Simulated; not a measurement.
Input and command of a calculation (plane waves; scalar-relativistic PAW potentials unless the input names others):

```yaml
crystal:
  lattice:
    - [0.0, 2.5025360183, 3.2532968238]
    - [2.5025360183, 0.0, 3.2532968238]
    - [2.5025360183, 2.5025360183, 0.0]
  atoms:
    - { symbol: Ca, position: [0.0, 0.0, 0.0] }
    - { symbol: F, position: [0.25, 0.25, 0.25] }
    - { symbol: F, position: [0.75, 0.75, 0.75] }
basis:
  ecutwfc: 420
kpoints:
  mp_grid: { grid: [10, 10, 10] }
hamiltonian:
  xc: pbe
scf:
  occupations: { method: gaussian, width: 0.05 }
  max_iter: 50
output:
  forces: true
  eigenvalues: true
  stress: true
total_charge: -4
```

```bash
dft run input.yaml --threads 1 --pin off --max-ram 2560MiB --backend cpu --events-out ev --progress --plain --runs-dir out
```

Abridged log:
```
Basis set: ecut = 420 eV, 779 PW (Γ), exchange–correlation on 60×60×48 points (8 copies of the dense FFT grid, shifted against one another)
Bands: 18, of which v1, the nominal top of the filled ones, is band 14 counted from 1 (13 counted from 0)
Symmetry: 16 space group operations
k-points: 102 of 1000
SCF iter   1: F=—  HF=-3430.721925 eV  |F-HF|=—  |Δ(HF+E_count)|=         —  Δρ=6.54e-1  dr2=1.44e2  ethr=1.77e-3  ⟨swp⟩=6.6  Hψ=11017  notcnv=0
SCF iter   2: F=—  HF=-3405.739382 eV  |F-HF|=—  |Δ(HF+E_count)|=    2.50e1  Δρ=3.91e-1  dr2=3.83e1  ethr=1.77e-3  ⟨swp⟩=5.5  Hψ=6967  notcnv=0  defer=10
SCF iter   3: F=—  HF=-3393.032785 eV  |F-HF|=—  |Δ(HF+E_count)|=    1.27e1  Δρ=5.39e-2  dr2=6.92e-1  ethr=1.77e-3  ⟨swp⟩=4.1  Hψ=6076  notcnv=0  defer=14
SCF iter   4: F=—  HF=-3392.986019 eV  |F-HF|=—  |Δ(HF+E_count)|=   4.68e-2  Δρ=1.39e-2  dr2=4.78e-2  ethr=1.77e-3  ⟨swp⟩=2.1  Hψ=4354  notcnv=0  defer=12
SCF iter   5: F=—  HF=-3393.012896 eV  |F-HF|=—  |Δ(HF+E_count)|=   2.69e-2  Δρ=6.08e-3  dr2=9.57e-3  ethr=1.71e-4  ⟨swp⟩=2.8  Hψ=4633  notcnv=0  defer=12
SCF iter   6: F=—  HF=-3393.015238 eV  |F-HF|=—  |Δ(HF+E_count)|=   2.34e-3  Δρ=1.41e-3  dr2=4.92e-4  ethr=3.42e-5  ⟨swp⟩=2.2  Hψ=3677  notcnv=0  defer=12
SCF iter   7: F=—  HF=-3393.015310 eV  |F-HF|=—  |Δ(HF+E_count)|=   7.25e-5  Δρ=5.67e-4  dr2=1.42e-4  ethr=1.76e-6  ⟨swp⟩=2.0  Hψ=3043  notcnv=0  defer=12
SCF iter   8: F=—  HF=-3393.015274 eV  |F-HF|=—  |Δ(HF+E_count)|=   3.69e-5  Δρ=1.83e-4  dr2=1.47e-5  ethr=5.08e-7  ⟨swp⟩=2.8  Hψ=2709  notcnv=0  defer=12
SCF iter   9: F=—  HF=-3393.015262 eV  |F-HF|=—  |Δ(HF+E_count)|=   1.11e-5  Δρ=4.34e-5  dr2=8.26e-7  ethr=5.23e-8  ⟨swp⟩=2.5  Hψ=2735  notcnv=0  defer=12
SCF iter  10: F=-3393.015262 eV  HF=-3393.015262 eV  |F-HF|=2.08e-9  |Δ(HF+E_count)|=   2.21e-7  Δρ=1.88e-6  dr2=2.55e-9  ethr=3.57e-10  ⟨swp⟩=6.4  Hψ=9209  notcnv=0
SCF 1 converged in 10 iterations: F = -3393.015262 eV  dr2 = 2.55e-9
SCF converged after 10 iterations
Free energy (F): -3393.015262 eV
Harris-Foulkes:  -3393.015262 eV  (|F-HF|=2.08e-9)
Internal energy: -3393.011144 eV  (E = F + TS)
E sigma→0 (E₀):  -3393.013203 eV
Entropy (-TS):   -0.004118 eV (-1.373 meV/atom)
Fermi energy:    13.062772 eV
--- Forces (eV/Å), atoms counted from 1 ---
  atom   1  Ca     0.00000000     0.00000000     0.00000000
  atom   2  F      0.00000000     0.00000000     0.00000000
  atom   3  F      0.00000000     0.00000000     0.00000000
--- Stress (GPa, compression-positive) ---
      -26.194529       0.000000       0.000000
        0.000000     -26.194529       0.000000
        0.000000       0.000000       0.532096
  P = ⅓ Tr σ = -17.2857 GPa (-172.857 kbar)
```

Question: What should be changed?

Answer: The fault is a net charge on a solid that should be neutral, 4 electrons a cell too many, offset by a uniform background, so that energy and pressure hang on that convention (total_charge: not typed → -4, the first being the value of the sound run). Setting it back cures it. The run converged all the same, with a total energy on another zero, pressure -17.29 GPa (with the neutralising background of the charged cell), largest force 0.000 eV/Å, no gap on the mesh, so convergence alone doesn't show that an input is right. A reference run from the same start on usual settings converged with pressure 2.09 GPa, largest force 0.000 eV/Å, gap on the mesh 5.06 eV.

It took 13 s on 1 thread of Intel(R) Xeon(R) Processor @ 2.50GHz (Skylake/Cascade Lake), on a shared host, peak memory 0.36 GiB.